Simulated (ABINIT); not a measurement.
Runs of ABINIT 10.8.3 (patched build) on MnSe. Symmetry: Fm-3m, No. 225, cubic system. The conventional cell has a = 5.469 Å, b = 5.469 Å, c = 5.469 Å, α = 90.00°, β = 90.00°, γ = 90.00°. Around Se (site symmetry m-3m) lie 6 Mn at 2.73 Å. Mn (site symmetry m-3m) is surrounded by 6 Se at 2.73 Å. The cell is a database's computed one.

| task | level | potentials or basis | cell | k mesh | cutoff (eV) | bands in the sums | broadening (eV) | scissor shift (eV) | tensor components | cell freedom (optcell) | gap on the mesh (eV) | pressure (GPa) | moment (μB) | relaxed volume (Å³/atom) |
| --- | --- | --- | --- | --- | --- | --- | --- | --- | --- | --- | --- | --- | --- | --- |
| optical spectrum | PBEsol | PseudoDojo NC SR PBEsol v0.4.1 standard | as given | 6 × 6 × 6, with 4 shifts | 1143 | 28 | 0.05 | 0 | [11] | - | - | -6.0 | 4.80 | - |
| relaxation of cell and atoms | LDA | PseudoDojo NC SR LDA v0.4.1 standard | relaxed | 6 × 6 × 6 | 1306 | - | - | - | - | 2 | none | 0.0 | 4.33 | 17.33 |
| relaxation of cell and atoms | PBEsol | PseudoDojo NC SR PBEsol v0.4.1 standard | relaxed | 6 × 6 × 6 | 1306 | - | - | - | - | 2 | none | 0.0 | 4.45 | (c) |
| relaxation of cell and atoms | PBEsol | PseudoDojo NC SR PBEsol v0.4 stringent | relaxed | 6 × 6 × 6 | 1769 | - | - | - | - | 2 | none | 0.0 | (b) | 18.13 |
| single point | PBEsol | PseudoDojo NC SR PBEsol v0.4.1 standard | as given | 6 × 6 × 6 | 1143 | - | - | - | - | - | none | (a) | 4.67 | - |

Alike in all rows: spin collinear, ferromagnetic start; smearing fermi-dirac 0.05 eV.

Estimate the missing entries.

(a) -7.2; (b) 4.44; (c) 18.17.

Caveats: a cell with one magnetic atom can't hold antiferromagnetic order, which such compounds often take; semilocal functionals often make such compounds metallic where correlation or magnetic order opens a gap, which also shifts bond lengths (some runs); the intraband (Drude) term is left out (some runs); spectra need much finer meshes, so this one isn't converged (some runs); the volume moved by over 15 % (some runs).

A k mesh can miss the band edges, and the runs leave out spin-orbit coupling on Se.

A gap of «none» marks a metal or a gap under the smearing width.

Not every run made on this cell is shown here.

Cost: 5 timed runs behind this (inputs of 2 atoms) took 2.4 to 22 min of wall time each (median 6.6 min), on 1 to 4 threads or MPI ranks of various Arm Neoverse and Intel Xeon processors. Of these: PBEsol single point, 2.4 min on one thread; PBEsol cell relaxation (2 runs), 3.3 to 6.6 min each on 4 MPI ranks; LDA cell relaxation, 22 min on one thread. Launch command of the longest: `abinit run.abi > log 2>&1`. Each time covers all that its run computed. The hosts were shared, so the times are rough.
